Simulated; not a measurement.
The system is Ti2GeC.

```
Ge Ti C
1.0
     3.08729    0.00000    0.00000
    -1.54365    2.67367    0.00000
     0.00000    0.00000   12.91561
Ge Ti C
2 4 2
Direct
  0.33333 0.66667 0.75000
  0.66667 0.33333 0.25000
  0.66667 0.33333 0.91066
  0.33333 0.66667 0.08934
  0.33333 0.66667 0.41066
  0.66667 0.33333 0.58934
  0.00000 0.00000 0.00000
  0.00000 0.00000 0.50000
```

The cell is a database's computed one.

```yaml
Program: an electronic-structure code
Task: relaxation of cell and atoms
Functional: PBEsol
Potentials_or_basis: built-in PAW
Cutoff: "420 eV (not typed: the program's choice for these potentials)"
k_mesh: 10 × 10 × 2
Occupations: fermi-dirac, width 0.05 eV
Spin: no spin polarisation
```

At the start: volume 13.33 Å³/atom.

**Question.** Where does the relaxation end?

**Answer.** It ends after 5 steps and the volume is 13.02 Å³/atom (-2.3 %); space group P6_3/mmc (No. 194, to 0.05 Å).

The path:
```tsv
step	energy change (eV)	largest force (eV/Å)	volume (Å³)
1	0.0000	0.2724	106.61
2	-0.0363	0.1961	103.54
3	-0.0426	0.0200	104.11
4	-0.0427	0.0007	104.14
5	-0.0411	0.0007	104.14
```

Final structure:
```
Ge Ti C
1.0
     3.05255    0.00000    0.00000
    -1.52628    2.64359    0.00000
     0.00000    0.00000   12.90494
Ge Ti C
2 4 2
Cartesian
  0.0000 1.7624 9.6787
  1.5263 0.8812 3.2262
  1.5263 0.8812 11.7574
  0.0000 1.7624 1.1476
  0.0000 1.7624 5.3049
  1.5263 0.8812 7.6000
  0.0000 0.0000 0.0000
  0.0000 0.0000 6.4525
```

Caveat: the plane-wave basis is chosen anew once the cell has moved, so the energies of steps on either side of that aren't comparable; the PAW data sets come from PBE, with cores solved anew for the run's functional, which leaves a small shift of forces and pressure.

Cost: the PBEsol cell relaxation behind this (8 atoms in its input) took 12 s of wall time on 4 threads of Arm Neoverse V2, with a peak memory of 0.43 GiB. Command: `dft run input.yaml --threads 4 --pin off --max-ram 11264MiB --backend cpu --events-out ev --progress --plain --runs-dir out`. The host was shared with other jobs. The program was a development build.
